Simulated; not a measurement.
The calculation used an electronic-structure code, DFT PBE, scalar-relativistic, plane waves, PAW. Settings: cutoff 420 eV, Γ-centred meshes spaced at most about 0.3 Å⁻¹, and about 0.25 Å⁻¹ or finer for metals (2π included), Gaussian smearing. No spin polarisation in the final relaxations.

All energies are static (0 K, no zero-point motion).

Two relaxed structures of ZnS₂:

A.

```
CELL_PARAMETERS angstrom
2.46835 -3.96857 0.00000
2.46835 3.96857 0.00000
0.00000 0.00000 4.81211
ATOMIC_POSITIONS crystal
Zn 0.50000 0.50000 0.50000
S 0.00000 0.50000 0.50000
S 0.50000 0.00000 0.50000
```

B.

```
CELL_PARAMETERS angstrom
3.90052 0.00000 0.00000
0.00000 3.90052 0.00000
0.00000 0.00000 3.61038
ATOMIC_POSITIONS crystal
Zn 0.00000 0.00000 0.50000
S 0.00000 0.50000 0.00000
S 0.50000 0.00000 0.00000
```

Question: Which is lower in energy, and by how much?

Answer: A is lower, by 27 meV/atom. A has space group Cmmm (No. 65), 31.4 Å³/atom and no gap on its mesh; B has space group P4/mmm (No. 123), 18.3 Å³/atom and no gap. Counting S atoms around Zn (those within 1.25 times the shortest such distance or 1.15 times the sum of covalent radii), A has Zn 4 and B has Zn 8. Even the lower one lies +0.18 eV/atom against the reference forms of the elements (uncorrected), so neither is stable at this level. In A, Zn is surrounded by 4 S at 2.34 Å; S has 2 Zn at 2.34 Å and 2 S at 2.47 Å. In B, around Zn lie 8 S at 2.66 Å; S is surrounded by 4 Zn at 2.66 Å and 4 S at 2.76 Å. Both come from invented guesses. A third cell relaxed alike, in Pa-3 (a Materials Project cell), lies 0.56 eV/atom below the lower of the two.

Weakly bound directions are ill-defined at this level, which has no dispersion term (Cmmm), and this can change margins and order among such cells. A magnetic state wasn't ruled out in cells without spin, among them Cmmm. Cells relaxed within their symmetry can be saddle points.

Cost: 3 of the runs behind this (PBE cell relaxation; inputs of 3 to 12 atoms) needed 73 s to 2.8 min of wall time each, on one thread of Intel Xeon Platinum 8259CL (Skylake/Cascade Lake). Launch command: `dft run input.yaml --threads 1 --pin off --max-ram 2560MiB --backend cpu --events-out ev --progress --plain --runs-dir out`. The hosts were shared with other jobs. The program was a development build.
